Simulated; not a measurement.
# ScIn3: the cost of one run

Method: DFT PBE, scalar-relativistic, plane waves, PAW.

1 further run of the same task is left out (set aside as unsound or not needed).

## (1) The system as given

Symmetry: Pm-3m, No. 221, cubic system. Conventional cell: a = 4.460 Å, b = 4.460 Å, c = 4.460 Å, α = 90.00°, β = 90.00°, γ = 90.00°. Sc (site symmetry m-3m) is surrounded by 12 In at 3.15 Å. In (site symmetry 4/mmm) has 8 In at 3.15 Å and 4 Sc at 3.15 Å as nearest neighbours.

As a file:

```cif
data_structure
_symmetry_space_group_name_H-M 'Pm-3m'
_symmetry_Int_Tables_number 221
_cell_length_a 4.4600
_cell_length_b 4.4600
_cell_length_c 4.4600
_cell_angle_alpha 90.000
_cell_angle_beta 90.000
_cell_angle_gamma 90.000
_cell_volume 88.72
loop_
_atom_site_label
_atom_site_type_symbol
_atom_site_symmetry_multiplicity
_atom_site_Wyckoff_symbol
_atom_site_fract_x
_atom_site_fract_y
_atom_site_fract_z
_atom_site_occupancy
Sc1 Sc 1 b 0.50000 0.50000 0.50000 1
In1 In 3 d 0.50000 0.00000 0.00000 1
```

The structure comes from the Crystallography Open Database.

## (2) A change within a subgroup

What differs from the listed cell: strain xx, yy, zz, yz, xz, xy = -5.6, -4.7, +3.9, +0.0, +4.7, +0.0 %; atoms moved by 0.25 Å root mean square, at most 0.36 Å.

The input, input.yaml:

```yaml
crystal:
  lattice:
    - [4.2123362, 0.0, 0.2114486]
    - [0.0, 4.250603, 0.0]
    - [0.2114486, 0.0, 4.6328696]
  atoms:
    - { symbol: Sc, position: [0.0283232126, 0.0, 0.0203298351] }
    - { symbol: In, position: [0.0277874354, 0.5, 0.5347023902] }
    - { symbol: In, position: [0.4195039666, 0.0, 0.4923293385] }
    - { symbol: In, position: [0.5243853854, 0.5, -0.0473615638] }
basis:
  ecutwfc: 420
kpoints:
  mp_grid: { grid: [10, 10, 8] }
hamiltonian:
  xc: pbe
scf:
  occupations: { method: gaussian, width: 0.1 }
output:
  forces: true
  stress: true
  eigenvalues: true
```

Q: Estimate wall time and peak memory on 1 thread of an Arm CPU, shared host.

About 2.4 min, with a peak of 0.7 GiB.
